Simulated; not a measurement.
Deforming HfH2

```yaml
crystal:
  lattice:
    - [-1.73900, 1.73900, 2.18050]
    - [1.73900, -1.73900, 2.18050]
    - [1.73900, 1.73900, -2.18050]
  atoms:
    - { symbol: Hf, position: [0.00000, 0.00000, 0.00000] }
    - { symbol: H, position: [0.75000, 0.25000, 0.50000] }
    - { symbol: H, position: [0.25000, 0.75000, 0.50000] }
```

Atom numbers follow the list: Hf1, H2, H3.

The geometry is COD entry 2310961, unchecked; take it as a test cell.

Spin–orbit coupling is left out, though it moves levels of the heavy atoms by tenths of an eV or more.

These are results of DFT, LDA, all-electron PAW with datasets made for the crystal, scalar-relativistic, not measurements.

Settings: a Γ-centred 12×12×12 k mesh, Fermi–Dirac smearing of 0.03 eV, cutoff 420 eV (chosen by the program for this cell), no spin polarisation.

The unchanged cell is at -8.36 GPa.

In a metal, stresses and small energies carry noise from the k mesh.

x, y and z are the Cartesian axes of the cell as listed; fractional coordinates follow a strain, and an engineering shear is twice the off-diagonal strain component.

One change gave: energy change +1 meV/atom; stress change (xx, yy, zz, yz, xz, xy) 0.01, 0.01, 0.38, -1.09, -1.09, -0.14 GPa, compression positive; change of the force on H3 (-0.077, 0.077, 0.000) eV/Å. Which change was it?
A. equal xy, yz and zx engineering shear strains of -2 %
B. equal xy, yz and zx engineering shear strains of +2 %
C. equal xy, yz and zx engineering shear strains of -1 %
D. equal xy, yz and zx engineering shear strains of +1 %

B. For equal xy, yz and zx engineering shear strains of -2 %: energy change +1 meV/atom; stress change (xx, yy, zz, yz, xz, xy) 0.01, 0.01, 0.40, 1.28, 1.28, 0.31 GPa, compression positive; change of the force on H2 (-0.083, 0.083, 0.000) eV/Å. For equal xy, yz and zx engineering shear strains of -1 %: energy change under 1 meV/atom; stress change (xx, yy, zz, yz, xz, xy) 0.00, 0.00, 0.11, 0.55, 0.55, 0.12 GPa, compression positive; change of the force on H3 (0.041, -0.041, 0.000) eV/Å. For equal xy, yz and zx engineering shear strains of +1 %: energy change under 1 meV/atom; stress change (xx, yy, zz, yz, xz, xy) 0.00, 0.00, 0.10, -0.52, -0.52, -0.09 GPa, compression positive; change of the force on H2 (0.040, -0.040, 0.000) eV/Å.

Run times: 5 timed runs behind this (inputs of 3 atoms) took 31 to 84 s of wall time each (median 82 s), on one thread of Arm Neoverse V2. Launch command: `dft run input.yaml --threads 1 --pin off --max-ram 4096MiB --backend cpu --events-out ev --progress --plain --runs-dir out`. The hosts were shared with other jobs. The program was a development build.
